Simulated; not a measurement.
# GdCu$_{2}$Si$_{2}$, a database entry at a rescaled volume

```
CELL_PARAMETERS angstrom
-1.93823 1.93823 4.93848
1.93823 -1.93823 4.93848
1.93823 1.93823 -4.93848
ATOMIC_POSITIONS crystal
Cu 0.75000 0.25000 0.50000
Cu 0.25000 0.75000 0.50000
Si 0.36800 0.36800 0.00000
Si 0.63200 0.63200 0.00000
Gd 0.00000 0.00000 0.00000
```

Single point with PBE, with U_eff = 5.92 eV on Cu d, U_eff = 3.66 eV on Gd f (all-electron-ortho-atomic projectors), collinear spin. Cutoff 420 eV, PAW datasets, 7×7×7 Γ-centred k mesh, fermi-dirac filling (width 0.1 eV).

Magnetic state (reached from a saved solution, and it need not be the lowest): Gd5 up.

Task: How large are the moments?

Result: Gd5 +7.10 μB of spin moment in Bader basins; net size 7.07 μB a cell.

Task: What does the stress say?

Result: The pressure is 15.1 GPa (compression positive), so with the atoms held at these fractions the cell would first expand; the forces are large, so a full relaxation may end otherwise. The principal stresses 9.1, 18.1, 18.1 GPa differ, so its shape would change too.

Task: Where is the largest force?

Result: The largest is on Si3 (and as large on other atoms): 2.70 eV/Å, components (0.00, 0.00, 2.70). It makes 121° with the line to a nearest neighbour, Cu2 at 2.26 Å.

Task: Metal or insulator?

Result: It is a metal, with about 1.1 states/eV a cell as the mean within 0.25 eV of the Fermi level, mostly Si p (41 %) and Gd d (38 %).

Task: Which element gives electrons and which takes them?

Result: Bader charges in e: Gd +1.46, Si -0.21, Cu -0.52. In the mean Gd gives up most and Cu takes most.

Origin: a database entry at a rescaled volume. Caveats: forces this large suggest misplaced atoms in the database entry; the k mesh is coarse if the cell is a metal; atoms or cell far from equilibrium.

Run time: the run behind this (5 atoms in its input) needed 2.1 min of wall time on one thread (processor not recorded). The program was a development build.
